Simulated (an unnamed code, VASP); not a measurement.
**One calculation of Cu3Au, two programs**

```xyz
4
Lattice="3.6705 0.0000 0.0000 0.0000 3.6705 0.0000 0.0000 0.0000 3.8242" Properties=species:S:1:pos:R:3 pbc="T T T"
Cu    0.0000    1.8353    1.9121
Cu    1.8353    1.8353    0.0000
Cu    1.8353    0.0000    1.9121
Au    0.0000    0.0000    0.0000
```

Change from the starting cell: uniaxial strain along c, a, b and atoms relaxed: +3.0 %.

Alike in both runs: functional PBEsol; k mesh 14 × 14 × 14; occupations gaussian, width 0.1 eV; no spin polarisation.

The unnamed code relaxed the structure, and its values are those at the end. VASP's run is a single point on that final structure, the one shown.

```csv
,VASP,unnamed code
version,VASP 6.6.1,unnamed code
potentials or method,"VASP PAW PBE potentials, release 64 (Cu, Au)","scalar-relativistic, plane waves, PAW"
plane-wave cutoff (eV),520,420
valence electrons in the cell,44,76
```

|  | VASP | unnamed code | unnamed code less VASP |
| --- | --- | --- | --- |
| gap on the k mesh at the Fermi level (eV) | none | none | - |
| pressure (GPa) | -0.2 | -1.0 | -0.78 |

A gap of «none» marks a metal or a gap that the smearing closes. The functional is the same, so the differences come from potentials, cutoffs and numerics. The two sets of potentials don't hold the same shells in valence.

Caveats: the PAW data sets were made with another functional, which shifts forces and pressure a little (VASP). Spin-orbit coupling is left out, which matters for the levels of Au.

Time and hardware:

|  | unnamed code | VASP |
| --- | --- | --- |
| wall time | 149 s | not given |
| run on | 1 thread | 1 core |
| processor | Intel Xeon Platinum 8488C (Sapphire Rapids) | Intel Xeon 6975P-C (Granite Rapids) |
| launch command | `dft run input.yaml --threads 1 --pin off --max-ram 2560MiB --backend cpu --events-out ev --progress --plain --runs-dir out` | `mpirun -np 1 vasp_std > vasp.out` |

Each time is that of a single run on a host shared with other jobs, which can slow it. The unnamed code's time covers its whole relaxation, of 4 steps. The unnamed code was a development build. These times show the scale of the cost.
